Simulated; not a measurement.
CuO under changes of volume

One of the cells (11.053 Å³/atom); the others are scaled copies at fixed shape and fractional positions:

```
CELL_PARAMETERS angstrom
1.99097 -2.15355 0.00000
1.99097 2.15355 0.00000
0.00000 0.00000 5.15593
ATOMIC_POSITIONS crystal
Cu 0.50000 0.00000 0.00000
Cu 0.00000 0.50000 0.50000
O 0.50000 0.50000 0.25000
O 0.50000 0.50000 0.75000
```

Measurements of this composition are mostly on another form, of space group No. 15.

| Quantity | Value |
| --- | --- |
| Program | unnamed code |
| Functional | LDA |
| Potentials or basis | built-in PAW |
| Cutoff | 420 eV (not typed: the program's choice for these potentials) |
| k mesh | 9 × 9 × 5 |
| Occupations | fermi-dirac, width 0.05 eV |
| Spin | no spin polarisation |

```csv
volume (Å³/atom),energy over the lowest point (meV/atom),pressure (GPa)
10.390,0.00,-2.4
10.611,5.93,-6.1
10.832,?,?
11.053,31.55,-12.2
11.274,50.21,-14.7
11.496,72.13,-17.0
11.717,97.00,-18.9
```

Question: What does the run at 10.832 Å³/atom give?

Answer: Energy over the lowest point 16.64 meV/atom; pressure -9.3 GPa.

Worked out: A Birch-Murnaghan fit of order 3 (a polynomial in V^(-2/3)) to the other rows has its minimum at 10.26 Å³/atom, just outside them, with B0 = V·E''(V) = 195 GPa and B' = 4.7 at fixed shape and positions, which overstates the stiffness. It gives 16.65 meV/atom at 10.832 Å³/atom, against the run's 16.64, and -dE/dV = -9.3 GPa, against -9.3.

Energies are extrapolated to zero smearing.

Caveats: the run has no spin polarisation; the PAW data sets come from PBE, with cores solved anew for the run's functional, which leaves a small shift of forces and pressure.

Timing: 7 timed runs behind this (LDA single point; inputs of 4 atoms) took 2.2 to 3.6 s of wall time each (median 2.3 s), on 2 threads of Arm Neoverse V2. Launch command: `dft run input.yaml --threads 2 --pin off --max-ram 5632MiB --backend cpu --events-out ev --progress --plain --runs-dir out`. The hosts were shared with other jobs. The program was a development build.
